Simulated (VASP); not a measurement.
# CsI in VASP: further runs

One slab, CsI, is run at these levels: PBE; tasks: single point.

All numbers are computed with VASP 6.6.1; they aren't measurements. Logs are shortened: lines on timing, memory, paths and dates and some standing lists are left out, and cuts for length are marked.

## 1. Starting point

The cell holds a slab with vacuum, 2 atoms: a = 4.567 Å, b = 4.567 Å, c = 6.567 Å, α = 90.00°, β = 90.00°, γ = 90.00°.

## 2. Single point, PBE

Contents of INCAR:

```
SYSTEM = CsI
  ALGO = Normal
  EDIFF = 1E-6
  ENCUT = 520
  GGA = PE
  ISIF = 2
  ISMEAR = 1
  LASPH = .TRUE.
  LCHARG = .FALSE.
  LREAL = .FALSE.
  LWAVE = .FALSE.
  NBANDS = 15
  NELM = 100
  PREC = Accurate
  SIGMA = 0.1
```

Contents of KPOINTS:

```
k-points
0
G
  3 3 3
  0 0 0
```

Contents of POSCAR:

```
CsI
1.0
    4.5667000000      0.0000000000      0.0000000000
    0.0000000000      4.5667000000      0.0000000000
    0.0000000000      0.0000000000      6.5667000000
Cs I
1 1
Direct
    0.0000000000      0.0000000000      0.0000000000
    0.5000000000      0.5000000000      0.3477165091
```

Potentials or basis: VASP PAW PBE potentials, release 64 (Cs_sv, I).

The run is started by

```bash
$ cat potpaw_PBE.64/Cs_sv/POTCAR potpaw_PBE.64/I/POTCAR > POTCAR
$ mpirun -np 1 vasp_std > vasp.out
```

OUTCAR:

```text
SYSTEM = CsI
   EDIFF = 1E-6
   ENCUT = 520
   GGA = PE
   ISIF = 2
   ISMEAR = 1
   LASPH = .TRUE.
   LREAL = .FALSE.
   NELM = 100
   PREC = Accurate

 ion  position               nearest neighbor table
   1  0.000  0.000  0.000-
   2  0.500  0.500  0.348-

  LATTYP: Found a simple tetragonal cell.
 ALAT       =     4.5667000000
 C/A-ratio  =     1.4379530076

  Lattice vectors:

 A1 = (   4.5667000000,   0.0000000000,   0.0000000000)
 A2 = (   0.0000000000,   4.5667000000,   0.0000000000)
 A3 = (   0.0000000000,   0.0000000000,   6.5667000000)

Analysis of symmetry for initial positions (statically):
=====================================================================
 Subroutine PRICEL returns:
 Original cell was already a primitive cell.

 Routine SETGRP: Setting up the symmetry group for a
 simple tetragonal supercell.

 Subroutine GETGRP returns: Found  8 space group operations
 (whereof  8 operations were pure point group operations)
 out of a pool of 16 trial point group operations.

The static configuration has the point symmetry C_4v.

Analysis of symmetry for dynamics (positions and initial velocities):
=====================================================================
 Subroutine PRICEL returns:
 Original cell was already a primitive cell.

 Routine SETGRP: Setting up the symmetry group for a
 simple tetragonal supercell.

 Subroutine GETGRP returns: Found  8 space group operations
 (whereof  8 operations were pure point group operations)
 out of a pool of 16 trial point group operations.

The dynamic configuration has the point symmetry C_4v.

 Subroutine INISYM returns: Found  8 space group operations
 (whereof  8 operations are pure point group operations),
 and found     1 'primitive' translations

----------------------------------------------------------------------------------------

                                     Primitive cell

  volume of cell :     136.9469

  direct lattice vectors                    reciprocal lattice vectors
     4.566700000  0.000000000  0.000000000     0.218976504  0.000000000  0.000000000
     0.000000000  4.566700000  0.000000000     0.000000000  0.218976504  0.000000000
     0.000000000  0.000000000  6.566700000     0.000000000  0.000000000  0.152283491

  length of vectors
     4.566700000  4.566700000  6.566700000     0.218976504  0.218976504  0.152283491

  position of ions in fractional coordinates (direct lattice)
     0.000000000  0.000000000  0.000000000
     0.500000000  0.500000000  0.347716509

  ion indices of the primitive-cell ions
   primitive index   ion index
                 1           1
                 2           2

----------------------------------------------------------------------------------------

 KPOINTS: k-points

Automatic generation of k-mesh.
 Grid dimensions read from file:
 generate k-points for:    3    3    3

 Generating k-lattice:

  Cartesian coordinates                     Fractional coordinates (reciprocal lattice)
     0.072992168  0.000000000  0.000000000     0.333333333  0.000000000  0.000000000
     0.000000000  0.072992168  0.000000000     0.000000000  0.333333333  0.000000000
     0.000000000  0.000000000  0.050761164     0.000000000  0.000000000  0.333333333

  Length of vectors
     0.072992168  0.072992168  0.050761164

  Shift w.r.t. Gamma in fractional coordinates (k-lattice)
     0.000000000  0.000000000  0.000000000

 Subroutine IBZKPT returns following result:
 ===========================================

 Found      6 irreducible k-points:

 Following reciprocal coordinates:
            Coordinates               Weight
  0.000000  0.000000  0.000000      1.000000
  0.333333  0.000000  0.000000      4.000000
  0.333333  0.333333  0.000000      4.000000
  0.000000  0.000000  0.333333      2.000000
  0.333333  0.000000  0.333333      8.000000
  0.333333  0.333333  0.333333      8.000000
   k-points           NKPTS =      6   k-points in BZ     NKDIM =      6   number of bands    NBANDS=     15
   number of dos      NEDOS =    301   number of ions     NIONS =      2
   total plane-waves  NPLWV =  64800
   dimension x,y,z NGX =    36 NGY =   36 NGZ =   50
   dimension x,y,z NGXF=    72 NGYF=   72 NGZF=  100
   ions per type =               1   1
   NGX,Y,Z   is equivalent  to a cutoff of  13.11, 13.11, 12.66 a.u.
   NGXF,Y,Z  is equivalent  to a cutoff of  26.21, 26.21, 25.32 a.u.
 SYSTEM =  CsI
   PREC   = accura    normal or accurate (medium, high low for compatibility)
   ISTART =      0    job   : 0-new  1-cont  2-samecut
   ICHARG =      2    charge: 1-file 2-atom 10-const
   ISPIN  =      1    spin polarized calculation?
   LNONCOLLINEAR =      F non collinear calculations
   LSORBIT =      F    spin-orbit coupling
   LASPH  =      T    aspherical Exc in radial PAW
   ENCUT  =  520.0 eV  38.22 Ry    6.18 a.u.   8.49  8.49 12.21*2*pi/ulx,y,z
   NELM   =    100;   NELMIN=  2; NELMDL= -5     # of ELM steps
   EDIFF  = 0.1E-05   stopping-criterion for ELM
   LREAL  =      F    real-space projection
   EDIFFG = 0.1E-04   stopping-criterion for IOM
   NSW    =      0    number of steps for IOM
   IBRION =     -1    ionic relax: 0-MD 1-quasi-New 2-CG
   NFREE  =      0    steps in history (QN), initial steepest desc. (CG)
   ISIF   =      2    stress and relaxation
   ISYM   =      2    0-nonsym 1-usesym 2-fastsym
   POTIM  = 0.5000    time-step for ionic-motion
   TEBEG  =    0.0;   TEEND  =   0.0 temperature during run
   PSTRESS=    0.0 pullay stress
   NELECT =      16.0000    total number of electrons
   NUPDOWN=      -1.0000    fix difference up-down
   EMIN   =  10.00;   EMAX   =-10.00  energy-range for DOS
   EFERMI =   0.00;   METHOD = LEGACY
   ISMEAR =     1;   SIGMA  =   0.10  broadening in eV -4-tet -1-fermi 0-gaus
   EFERMI_NEDOS =   21; number of points for ismear=-14 and -15
   IALGO  =     38    algorithm
   IMIX   =      4    mixing-type and parameters
     AMIX     =   0.40;   BMIX     =  1.00
     AMIX_MAG =   1.60;   BMIX_MAG =  1.00
  volume/ion in A,a.u.               =      68.47       462.08
  Fermi-wavevector in a.u.,A,eV,Ry     =   0.800321  1.512387  8.714714  0.640513
  Thomas-Fermi vector in A             =   1.907594
   LORBIT       =      0    0 simple, 1 ext, 2 COOP (PROOUT), +10 PAW based schemes
   GGA     = PE    functional components
   LHFCALC =     F    Hartree Fock is set to
   AEXX    =    0.0000 exact exchange contribution
   IVDW    =     0    specifies the selected vdW correction
   LEPSILON=     F    determine dielectric tensor
   LRPA    =     F    only Hartree local field effects (RPA)
 non-spin polarized calculation
 Methfessel and Paxton  Order N= 1 SIGMA  =   0.10
  energy-cutoff  :      520.00
  volume of cell :      136.95
 maximum number of plane-waves:      3708
 NGX is ok and might be reduce to    36
   NGX = 17   NGY = 17   NGZ = 25

 number of electron      16.0000002 magnetization

 Free energy of the ion-electron system (eV)
  ---------------------------------------------------
  ext. energy  EPLUGINS =         0.00000000
  ---------------------------------------------------
  free energy    TOTEN  =        -4.94121092 eV

  energy without entropy =       -4.94525578  energy(sigma->0) =       -4.94255920

 E-fermi :  -0.3558     XC(G=0):  -6.2183

 val. band max:       -0.4321215999   @ k =   0.3333   0.0000   0.3333
 cond. band min:       1.8617418974   @ k =   0.0000   0.0000   0.0000
 fundamental gap:      2.2938634973
 Fermi energy:        -0.3557717613

 k-point     1 :       0.0000    0.0000    0.0000
  band No.  band energies     occupation
      1     -21.9863      2.00000
      2     -11.0544      2.00000
      3      -8.6826      2.00000
      4      -8.6600      2.00000
      5      -8.6600      2.00000
      6      -1.4042      2.00000
      7      -0.4816      2.07058
      8      -0.4816      2.07058
      9       1.8617      0.00000
     10       3.4191      0.00000
     11       4.0590      0.00000
     12       6.1775      0.00000
     13       6.1775      0.00000
     14       6.7684      0.00000
     15       6.8042      0.00000

 k-point     2 :       0.3333    0.0000    0.0000
  band No.  band energies     occupation
      1     -21.9700      2.00000
      2     -11.0016      2.00000
      3      -8.8788      2.00000
      4      -8.6881      2.00000
      5      -8.6306      2.00000
      6      -1.4370      2.00000
      7      -1.2301      2.00000
      8      -0.4359      1.98093
      9       2.9472      0.00000
     10       3.9807      0.00000
     11       4.4914      0.00000
     12       5.5388      0.00000
     13       5.7518      0.00000
     14       6.2822      0.00000
     15       6.7842      0.00000

 k-point     3 :       0.3333    0.3333    0.0000
  band No.  band energies     occupation
      1     -21.9543      2.00000
      2     -10.9121      2.00000
      3      -8.8989      2.00000
      4      -8.8713      2.00000
      5      -8.6678      2.00000
      6      -1.2996      2.00000
      7      -1.2123      2.00000
      8      -1.1474      2.00000
      9       3.1783      0.00000
     10       4.4639      0.00000
     11       4.6229      0.00000
     12       5.1679      0.00000
     13       5.6423      0.00000
     14       5.7650      0.00000
     15       7.4406      0.00000

 k-point     4 :       0.0000    0.0000    0.3333
  band No.  band energies     occupation
      1     -21.9862      2.00000
      2     -11.0616      2.00000
      3      -8.6673      2.00000
      4      -8.6593      2.00000
      5      -8.6593      2.00000
      6      -1.6148      2.00000
      7      -0.4961      2.06334
      8      -0.4961      2.06334
      9       2.7146      0.00000
     10       3.4801      0.00000
     11       4.2899      0.00000
     12       5.4693      0.00000
     13       6.3914      0.00000
     14       6.3914      0.00000
     15       6.8248      0.00000

 k-point     5 :       0.3333    0.0000    0.3333
  band No.  band energies     occupation
      1     -21.9699      2.00000
      2     -10.9986      2.00000
      3      -8.8895      2.00000
      4      -8.6891      2.00000
      5      -8.6302      2.00000
      6      -1.3883      2.00000
      7      -1.2733      2.00000
      8      -0.4321      1.96022
      9       3.0645      0.00000
     10       3.9667      0.00000
     11       4.7996      0.00000
     12       5.3498      0.00000
     13       5.5663      0.00000
     14       6.2110      0.00000
     15       6.9379      0.00000

 k-point     6 :       0.3333    0.3333    0.3333
  band No.  band energies     occupation
      1     -21.9542      2.00000
      2     -10.9091      2.00000
      3      -8.8975      2.00000
      4      -8.8761      2.00000
      5      -8.6724      2.00000
      6      -1.3102      2.00000
      7      -1.2463      2.00000
      8      -1.2003      2.00000
      9       3.7204      0.00000
     10       4.5775      0.00000
     11       4.8101      0.00000
     12       5.2115      0.00000
     13       5.7660      0.00000
     14       5.8143      0.00000
     15       6.7297      0.00000

------------------------ aborting loop because EDIFF is reached ----------------------------------------

  FORCE on cell =-STRESS in cart. coord.  units (eV):
  Direction    XX          YY          ZZ          XY          YZ          ZX
  --------------------------------------------------------------------------------------
  -------------------------------------------------------------------------------------
  Total        0.5286215      0.5286215     -2.3948122      0.0000000      0.0000000     -0.0000000
  in kB        6.1844810      6.1844810    -28.0175335      0.0000000      0.0000000     -0.0000000
  external PRESSURE =      -5.2161905 kB  Pullay stress =       0.0000000 kB

 VOLUME and BASIS-vectors are now :
 -----------------------------------------------------------------------------
  energy-cutoff  :      520.00
  volume of cell :      136.95
      direct lattice vectors                 reciprocal lattice vectors
     4.566700000  0.000000000  0.000000000     0.218976504  0.000000000  0.000000000
     0.000000000  4.566700000  0.000000000     0.000000000  0.218976504  0.000000000
     0.000000000  0.000000000  6.566700000     0.000000000  0.000000000  0.152283491

 POSITION                                       TOTAL-FORCE (eV/Angst)
 -----------------------------------------------------------------------------------
      0.00000      0.00000      0.00000        -0.000000     -0.000000      0.312369
      2.28335      2.28335      2.28335         0.000000      0.000000     -0.312369
 -----------------------------------------------------------------------------------
    total drift:                               -0.000000      0.000000      0.000223

  FREE ENERGIE OF THE ION-ELECTRON SYSTEM (eV)
  ---------------------------------------------------
  free  energy   TOTEN  =        -4.9412109154 eV

  energy  without entropy=       -4.9452557805  energy(sigma->0) =       -4.94255920
```

Wall time 10 s (1 thread of Intel Xeon 6975P-C (Granite Rapids), shared host); peak memory 0.23 GiB.

What came out:

| Quantity | Value |
| --- | --- |
| Free energy | -4.9412 eV |
| Largest force | 0.312 eV/Å |
| Band gap on the k mesh | 2.29 eV, indirect (least direct gap 2.34 eV) |

Forces on the atoms (eV/Å):
```
Cs   0.000  0.000  0.312
I    0.000  0.000 -0.312
```

Caveat: the k mesh is coarse (spacing up to 0.46 Å⁻¹), so the values aren't converged; spin-orbit coupling is left out, which moves the levels of the heavy elements.

## 3. Single point, PBE

This run uses another cell than the first one, of 99.76 Å³/atom, 1.457 times its volume.

Contents of INCAR:

```
SYSTEM = CsI
ALGO = Normal
EDIFF = 1E-6
ENCUT = 520
GGA = PE
ISIF = 2
ISMEAR = 1
LASPH = .True.
LCHARG = .True.
LELF = .True.
LREAL = .False.
LVHAR = .True.
LWAVE = .False.
NBANDS = 15
NELM = 100
PREC = Accurate
SIGMA = 0.1
```

Contents of KPOINTS:

```
k-points
0
Gamma
  3 3 3
  0 0 0
```

Contents of POSCAR:

```
CsI
1.0
    4.5667000000      0.0000000000      0.0000000000
    0.0000000000      4.5667000000      0.0000000000
    0.0000000000      0.0000000000      9.5667000000
Cs I
1 1
Direct
    0.0000000000      0.0000000000      0.0000000000
    0.5000000000      0.5000000000      0.2386768687
```

Potentials or basis: VASP PAW PBE potentials, release 64 (Cs_sv, I).

The run is started by

```bash
$ cat potpaw_PBE.64/Cs_sv/POTCAR potpaw_PBE.64/I/POTCAR > POTCAR
$ mpirun -np 1 vasp_std > vasp.out
```

Run time: 17 s. Hardware: 1 thread of Intel Xeon 6975P-C (Granite Rapids), shared host; peak memory 0.28 GiB.

It converged, with:

| Property | Result |
| --- | --- |
| Free energy | -4.5216 eV |
| Largest force | 0.836 eV/Å |
| Band gap on the k mesh | 1.59 eV, indirect (least direct gap 1.64 eV) |

Forces in eV/Å, atoms in the order of the input:
```
Cs   0.000  0.000  0.836
I    0.000  0.000 -0.836
```

Levels at points of the mesh, in eV from the valence-band top:
| k point | band 5 | band 6 | band 7 | band 8 | band 9 | band 10 | band 11 | band 12 |
| --- | --- | --- | --- | --- | --- | --- | --- | --- |
| (0.00, 0.00, 0.00) | -8.84 | -1.13 | -0.05 | -0.05 | 1.59 | 3.27 | 3.72 | 5.22 |

Caveat: the k mesh is coarse (spacing up to 0.46 Å⁻¹), so the values aren't converged; spin-orbit coupling is left out, which moves the levels of the heavy elements.
